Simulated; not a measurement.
# GaFe3: magnetic order and moments

The task here is to estimate one member of a computed series from the others.

Computed with an electronic-structure code (DFT PBE, scalar-relativistic, plane waves, PAW, unless a step's input says otherwise).

1 further run of the same task is left out (it didn't finish).

## The system as given

Symmetry: Pm-3m, No. 221, cubic system. The conventional cell has a = 3.701 Å, b = 3.701 Å, c = 3.701 Å, α = 90.00°, β = 90.00°, γ = 90.00°. Ga (site symmetry m-3m) has 12 Fe at 2.62 Å as nearest neighbours. Around Fe (site symmetry 4/mmm) lie 4 Ga at 2.62 Å and 8 Fe at 2.62 Å.

Coordinates:

```cif
data_structure
_symmetry_space_group_name_H-M 'Pm-3m'
_symmetry_Int_Tables_number 221
_cell_length_a 3.7010
_cell_length_b 3.7010
_cell_length_c 3.7010
_cell_angle_alpha 90.000
_cell_angle_beta 90.000
_cell_angle_gamma 90.000
_cell_volume 50.69
loop_
_atom_site_label
_atom_site_type_symbol
_atom_site_symmetry_multiplicity
_atom_site_Wyckoff_symbol
_atom_site_fract_x
_atom_site_fract_y
_atom_site_fract_z
_atom_site_occupancy
Ga1 Ga 1 a 0.00000 0.00000 0.00000 1
Fe1 Fe 3 c 0.00000 0.50000 0.50000 1
```

The structure comes from the Crystallography Open Database; it is used as listed.

The first run:

File input.yaml:

```yaml
crystal:
  lattice:
    - [3.701, 0.0, 0.0]
    - [0.0, 3.701, 0.0]
    - [0.0, 0.0, 3.701]
  atoms:
    - { symbol: Ga, position: [0.0, 0.0, 0.0] }
    - { symbol: Fe, position: [0.0, 0.5, 0.5], spin: 4.0 }
    - { symbol: Fe, position: [0.5, 0.0, 0.5], spin: 4.0 }
    - { symbol: Fe, position: [0.5, 0.5, 0.0], spin: 4.0 }
basis:
  ecutwfc: 420
kpoints:
  mp_grid: { grid: [6, 6, 6] }
hamiltonian:
  xc: pbe
scf:
  occupations: { method: gaussian, width: 0.1 }
output:
  forces: true
  stress: true
  eigenvalues: true
  populations: true
magnetization:
  spin_polarized: true
```

Run with:

```bash
dft run input.yaml --threads 1 --pin off --max-ram 2560MiB --backend cpu --events-out ev --progress --plain --runs-dir out
```

Among the steps run: Quick check of gap, pressure and forces; The base run, for reference; Start: no spin polarisation; Magnetic start: ferromagnetic; Start: large parallel starting moments; Start: ferrimagnetic in the cell, signs ++-; Start: antiferromagnetic, doubled cell, propagation vector (0, 0, 1/2); Magnetic start: antiferromagnetic, doubled cell, propagation vector (0, 1/2, 1/2); Start: antiferromagnetic, doubled cell, propagation vector (1/2, 1/2, 1/2); Start: small parallel starting moments.

One table of the session follows, with a row left open; its other results are not shown here.

It belongs to the step «Which state is lowest». 

```
                                                              start  energy above the lowest (meV/atom)  pressure (GPa)
                                                      ferromagnetic                                0.00            -5.9
                                    large parallel starting moments                                0.00            -5.9
                                    small parallel starting moments                                0.00            -5.9
    antiferromagnetic, doubled cell, propagation vector (0, 0, 1/2)                                 105            -6.0
  antiferromagnetic, doubled cell, propagation vector (0, 1/2, 1/2)                                 154            -6.4
antiferromagnetic, doubled cell, propagation vector (1/2, 1/2, 1/2)                                 185            -8.4
                               ferrimagnetic in the cell, signs ++-                                   ?               ?
                                                            no spin                                 456           -19.7
```

Q: Estimate the row for ferrimagnetic in the cell, signs ++- from the others.

As computed: energy above the lowest (meV/atom): 194; pressure (GPa): -7.1. In the column «energy above the lowest (meV/atom)» it lies between antiferromagnetic, doubled cell, propagation vector (1/2, 1/2, 1/2) (185) and no spin (456).

Time and hardware: 10 of the runs behind this (PBE single point; inputs of 4 to 8 atoms) took 9.1 s to 5.8 min of wall time each (median 38 s), on one thread of Arm Neoverse V1. The hosts were shared, and the program was a development build.
